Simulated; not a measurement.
Input and command of a plane-wave DFT calculation:

```yaml
crystal:
  lattice:
    - [-3.4551026229, 0.0, 0.0]
    - [-1.7275513115, -2.9922066441, 0.0]
    - [-0.8639484109, -0.4988008476, 11.2485965707]
  atoms:
    - { symbol: In, position: [-0.0594617519, -0.0594617519, 0.3566991716] }
    - { symbol: In, position: [0.2306156113, 0.2306156113, 0.6161830957] }
    - { symbol: In, position: [0.3171598626, 0.3171598626, 0.09702142] }
    - { symbol: Ga, position: [-0.1423058585, -0.1423058585, 0.8536644184] }
    - { symbol: "N", position: [-0.1137429669, -0.1137429669, 0.6823213374] }
    - { symbol: "N", position: [-0.0274776189, -0.0274776189, 0.164832747] }
    - { symbol: "N", position: [0.1828064816, 0.1828064816, 0.902980514] }
    - { symbol: "N", position: [0.2626033075, 0.2626033075, 0.4242952959] }
basis:
  ecutwfc: 500
kpoints:
  mp_grid: { grid: [11, 11, 3] }
hamiltonian:
  xc: r2scan
scf:
  occupations: { method: gaussian, width: 0.03 }
output:
  forces: true
  stress: true
  eigenvalues: true
```

```bash
dft run input.yaml --threads 2 --pin off --max-ram 5120MiB --backend cpu --events-out ev --progress --plain --runs-dir out
```

Processor: Intel(R) Xeon(R) 6975P-C (Granite Rapids), 2 threads, on a host shared with other jobs.

Problem. How long does it run, and how much memory does it take?

Solution. About 31 s on 2 threads of Intel(R) Xeon(R) 6975P-C (Granite Rapids), on a shared host, peak memory 0.94 GiB. It solves 44 bands at 102 k points (the mesh reduced by symmetry) with about 2961 plane waves, in 8 SCF iterations.
